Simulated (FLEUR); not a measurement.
Runs of FLEUR MaX-R8.1 (later development tree) on PbO (Litharge). Symmetry: P4/nmm, No. 129, tetragonal system. The conventional cell has a = 3.990 Å, b = 3.990 Å, c = 5.010 Å, α = 90.00°, β = 90.00°, γ = 90.00°. Pb (site symmetry 4mm) is surrounded by 4 O at 2.33 Å. Around O (site symmetry -4m2) lie 4 Pb at 2.33 Å. 

| task | level | spin | k mesh | gmax | muffin-tin radii | max iterations | mixing factor | mixer | kmax | gap on the mesh (eV) | V0 of scaled cells (Å³/atom) | B0 (GPa) |
| --- | --- | --- | --- | --- | --- | --- | --- | --- | --- | --- | --- | --- |
| equation of state | LDA | off | 7 × 7 × 6 | 14.3 1/bohr | Pb 2.4, O 1.56 bohr | - | - | - | 4.62 1/bohr | - | 19.10 | 92 |
| equation of state | PBE | off | 7 × 7 × 6 | 13.9 1/bohr | Pb 2.4, O 1.56 bohr | - | - | - | 4.49 1/bohr | - | (b) | 73 |
| single point | PBE | off | 7 × 7 × 6 | 13.9 1/bohr | Pb 2.4, O 1.56 bohr | 60 | 0.05 | Anderson | 4.49 1/bohr | 1.41 | - | - |
| band structure | LDA | off | 7 × 7 × 6 | 13.9 1/bohr | Pb 2.47, O 1.61 bohr | 60 | 0.05 | Anderson | 4.47 1/bohr | (a) | - | - |

Alike in all rows: potentials or basis all-electron, FLAPW; cell as given; smearing fermi-dirac 0.05 eV.

Estimate the missing entries.

(a) 1.39; (b) 20.70.

Caveats: the cell was scaled at fixed shape and fractional positions, which overstates the stiffness of a crystal with free parameters, most of all of layers and chains (some runs); spin-orbit coupling is left out, which as a rule narrows the gap of such compounds by several tenths of an eV (some runs); an odd mesh through Γ misses points on the zone boundary, where band edges often lie (some runs); the mesh misses the band edges, which the band path finds closer together (some runs).

A k mesh can miss the band edges, and the runs leave out spin-orbit coupling on Pb.

Wall-clock times with 4 atoms in the input, where recorded: LDA band structure, 3.4 min; PBE single point, 4.4 min. They ran on one thread of Arm Neoverse V2. Launch command of the longer: `inpgen -f crystal.txt -profile fastHighL; fleur_MPI`. Each time covers all that its run computed. The hosts were shared with other jobs.
